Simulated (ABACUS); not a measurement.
Crystal: MnS.

```xyz
2
Lattice="-2.6045 0.0000 2.6045 0.0000 2.6045 2.6045 -2.6045 2.6045 0.0000" Properties=species:S:1:pos:R:3 pbc="T T T"
Mn    0.0000    0.0000    0.0000
S    -2.6045    2.6045    2.6045
```

```yaml
Program: ABACUS 3.10.1
Task: relaxation of cell and atoms
Functional: LDA
Potentials_or_basis: PseudoDojo NC SR 0.4.1 LDA stringent
Cutoff: 1782 eV
Density_cutoff: 7129 eV
Basis: plane waves
k_mesh: 7 × 7 × 7
Occupations: fermi-dirac, width 0.05 eV
Spin: collinear spin, ferromagnetic start
Starting_moments: "[4.0, 0.0] μB"
```

At the start: pressure -12.2 GPa; volume 17.67 Å³/atom.

Task: How do energy, volume and symmetry change on relaxing?

Result: Over 7 steps the energy falls by 211.0 meV/atom and the volume is 13.42 Å³/atom (-24.1 %); space group Fm-3m (No. 225, to 0.05 Å); moment 3.26 μB per cell.

Step by step:
| step | energy change (eV) | largest force (eV/Å) | pressure (GPa) | volume (Å³) |
| --- | --- | --- | --- | --- |
| 1 | 0.0000 | 0.0000 | -12.20 | 35.33 |
| 2 | -0.3871 | 0.0000 | -6.52 | 28.67 |
| 3 | -0.2796 | 0.0000 | 16.58 | 23.83 |
| 4 | -0.4216 | 0.0000 | -0.57 | 27.05 |
| 5 | -0.3957 | 0.0000 | 6.77 | 25.41 |
| 6 | -0.4149 | 0.0000 | -2.90 | 27.75 |
| 7 | -0.4220 | 0.0000 | -0.04 | 26.83 |

Final structure:
```xyz
2
Lattice="-2.3762 0.0000 2.3762 0.0000 2.3762 2.3762 -2.3762 2.3762 0.0000" Properties=species:S:1:pos:R:3 pbc="T T T"
Mn    0.0000    0.0000    0.0000
S    -2.3762    2.3762    2.3762
```

Caveat: the volume moved by over 15 %; the volume moved by -24 % from the deposited cell, more than functionals usually miss; a cell with one magnetic atom can't hold antiferromagnetic order, which such compounds often take.

The LDA cell relaxation behind this (2 atoms in its input) took 2.4 min on 4 MPI ranks of Intel Xeon Platinum 8488C (Sapphire Rapids). Launch command: `OMP_NUM_THREADS=1 mpirun -np 4 abacus > log`. The host was shared, so the time is rough.
